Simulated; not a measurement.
Run record: phonons of BaAlSiH (P3m1)

Computed with PBEsol, PAW on the program's default frozen-core files (fitted under PBE), scalar-relativistic; not a measurement.

The cell is the relaxed one with its volume scaled by 0.97; the atoms were then relaxed by PAW.

The structure is one entry of a database and needn't be the stable phase.

Launched as:

```sh
dft run input.yaml --threads 1 --pin off --max-ram 3072MiB --backend cpu --events-out ev --progress --plain --runs-dir out
```

input.yaml:

```yaml
crystal:
  lattice:
    - [4.25584782733, 0.0, 0.0]
    - [-2.12792391366, 3.68567233311, 0.0]
    - [0.0, 0.0, 5.02286714981]
  atoms:
    - { symbol: Ba, position: [0.0, 0.0, 0.005438624717] }
    - { symbol: Al, position: [0.666666666667, 0.333333333333, 0.470094315529] }
    - { symbol: Si, position: [0.333333333333, 0.666666666667, 0.544128449007] }
    - { symbol: H, position: [0.666666666667, 0.333333333333, 0.123239610747] }
kpoints:
  mp_grid: { grid: [6, 6, 4] }
scf:
  occupations: { method: fixed }
hamiltonian:
  xc: pbesol
  pseudopotentials: { kind: paw }
phonons:
  supercell: [1, 1, 1]
```

The program printed:

```
Warning: RAYON_NUM_THREADS=1 ignored (pool sized by the plan → 1); use --threads N
Engine: dft, x86_64-unknown-linux-gnu
Pseudopotentials: kind: paw
Pseudopotential: Ba, paw, valence charge 10, recommended cutoff 420 eV (normal), Ba.paw
Pseudopotential: Al, paw, valence charge 3, recommended cutoff 420 eV (normal), Al.paw
Pseudopotential: Si, paw, valence charge 4, recommended cutoff 420 eV (normal), Si.paw
Pseudopotential: H, paw, valence charge 1, recommended cutoff 420 eV (normal), H.paw
Functional definition: PBEsol
  exchange = pbesol_x
  correlation = pbesol_c
Crystal: 4 atoms, lattice volume = 78.787 Å³
Basis set: ecut = 420 eV, 1511 PW (Γ), exchange–correlation on 60×60×72 points (8 copies of the dense FFT grid, shifted against one another)
Bands: 13, of which v1, the nominal top of the filled ones, is band 9 counted from 1 (8 counted from 0)
Symmetry: 6 space group operations
k-points: 24 of 144 (time reversal used)
Non-local potential: Ba, projectors of the file, l = 0: 3, l = 1: 2, l = 2: 2, l = 3: 2
Non-local potential: Al, projectors of the file, l = 0: 2, l = 1: 2, l = 2: 1
Non-local potential: Si, projectors of the file, l = 0: 2, l = 1: 2, l = 2: 2
Non-local potential: H, projectors of the file, l = 0: 2, l = 1: 1
PAW form: soft (Blöchl's): semilocal exchange-correlation on the pseudo side does not see the compensation charge
PAW frozen core: Ba, regenerated for the run's functional, and the local potential with it (the file was generated under x = pbe(κ = 0.804, μ = 0.2195149727645171), c = pbe(β = 0.06672455060314922))
PAW frozen core: Al, regenerated for the run's functional, and the local potential with it (the file was generated under x = pbe(κ = 0.804, μ = 0.2195149727645171), c = pbe(β = 0.06672455060314922))
PAW frozen core: Si, regenerated for the run's functional, and the local potential with it (the file was generated under x = pbe(κ = 0.804, μ = 0.2195149727645171), c = pbe(β = 0.06672455060314922))
[... 78 lines left out ...]
SCF 8 converged in 6 iterations: F = -7026.204258 eV  dr2 = 3.87e-13
iter 1 solved again at ethr=8.84e-12 eV; its pass at ethr=3.10e-3 eV (dr2=1.59e-9 eV) is discarded
SCF iter   1: F=—  HF=-7026.204257 eV  |F-HF|=—  |Δ(HF+E_count)|=         —  Δρ=1.61e-6  dr2=1.88e-9  ethr=8.84e-12  ⟨swp⟩=2.0  Hψ=3338  notcnv=0  defer=47
SCF iter   2: F=—  HF=-7026.204258 eV  |F-HF|=—  |Δ(HF+E_count)|=   8.26e-7  Δρ=8.45e-7  dr2=5.35e-10  ethr=8.84e-12  ⟨swp⟩=3.2  Hψ=1158  notcnv=0  defer=47
SCF iter   3: F=—  HF=-7026.204258 eV  |F-HF|=—  |Δ(HF+E_count)|=  4.46e-11  Δρ=5.79e-7  dr2=2.34e-10  ethr=2.97e-12  ⟨swp⟩=1.0  Hψ=611  notcnv=0  defer=47
SCF iter   4: F=-7026.204258 eV  HF=-7026.204258 eV  |F-HF|=1.82e-12  |Δ(HF+E_count)|=  2.18e-11  Δρ=4.14e-8  dr2=1.81e-12  ethr=1.00e-12  ⟨swp⟩=4.8  Hψ=2981  notcnv=0
SCF 9 converged in 4 iterations: F = -7026.204258 eV  dr2 = 1.81e-12
SCF converged after 8 iterations
Free energy (F): -7026.204286 eV
Harris-Foulkes:  -7026.204286 eV  (|F-HF|=2.73e-12)
Internal energy: -7026.204286 eV  (E = F + TS)
E sigma→0 (E₀):  -7026.204286 eV
Fermi energy:    7.546774 eV
--- Per-component energies (eV) ---
  E_band       = -27.104533
  E_kinetic    = 246.947459
  E_local      = -296.787610  (includes V_loc(G=0)·N_el)
  E_nonlocal   = 96.595114
  E_hartree    = 97.272965
  E_xc         = -270.825233
  E_vxc        = -224.553404  (∫ρ·V_xc dr)
  E_paw        = -6094.860858  (= ΣΔE_a)
  E_vpaw       = -43.850832  (= ΣTr[D̂ρ^β])
  E_aug_tail   = -0.001198  (compensation charges beyond the density's cutoff)
  E_ewald      = -804.747057
  E_core_change = 0.202133  (= ΣΔE_core)
  E_smearing   = -0.000000  (= −TS)
  E_closure    = 0.000000  (closes the sum)
  Σ components = -7026.204286   (vs F -7026.204286, Δ=0.00e0)
--- Forces (eV/Å), atoms counted from 1 ---
  atom   1  Ba     0.00000000     0.00000000     0.00031056
  atom   2  Al    -0.00000000     0.00000000    -0.00005573
  atom   3  Si     0.00000000    -0.00000000    -0.00005899
  atom   4  H      0.00000000    -0.00000000    -0.00019604
  max |Σ_I F_I| component: 2.07e-7 eV/Å
--- Phonons: 8 displaced members + reference (amplitude 0.0025 Å, Σ member SCF iterations 40) ---
  symmetry images taken by strict's conditions (phonons.symmetry_images: auto; settled by no image being taken that strict refuses)
  ASR residual: 9.248e-4 → 0.000e0 eV/Å²; symmetrization residual: 3.288e-4 eV/Å²
  largest component of a force at the reference: 3.1e-4 eV/Å
  ASR residual per site (eV/Å²): 6.75e-4 3.00e-4 7.88e-5 9.25e-4
  Γ frequencies (cm⁻¹): 0.00 0.00 0.00 151.98 151.98 162.77 224.55 410.21 410.21 895.50 895.50 1242.70
  density of states and harmonic sums: on the 17×17×12 q-mesh, interpolated from the force constants of a 1×1×1 supercell (no non-analytic term)
  largest difference from the sums on the solved wave vectors: F 5.10e-1 eV, S 7.68e-4 and C_V 2.58e-4 eV/K
```

Self-consistency was reached.

Zone-centre phonons:

Harmonic phonons of a crystal by Kohn-Sham DFT at the given cell, standard atomic masses, acoustic sum rule imposed; negative wavenumbers are unstable modes; optical zone-centre levels upwards with Mulliken labels, activity, and the element with most of the kinetic energy.

```json
{"Point group": "3m"}
```

```
number  phonon wavenumber (cm⁻¹)  label  infrared  raman  lead element
     1                       152      E       yes    yes            Si
     2                     162.8     A1       yes    yes            Si
     3                     224.6     A1       yes    yes            Al
     4                     410.2      E       yes    yes            Al
     5                     895.5      E       yes    yes             H
     6                      1243     A1       yes    yes             H
```

Keep in mind: frozen-core PAW files fitted under PBE, their cores solved anew for the functional of the run; cell scaled away from its relaxed volume; zone-boundary modes aren't tested; no LO-TO term at the zone centre.

Cost: 10 s on 1 thread of AMD EPYC 9R45 96-Core Processor (Zen 5), with other jobs on the host, peak memory 0.46 GiB.
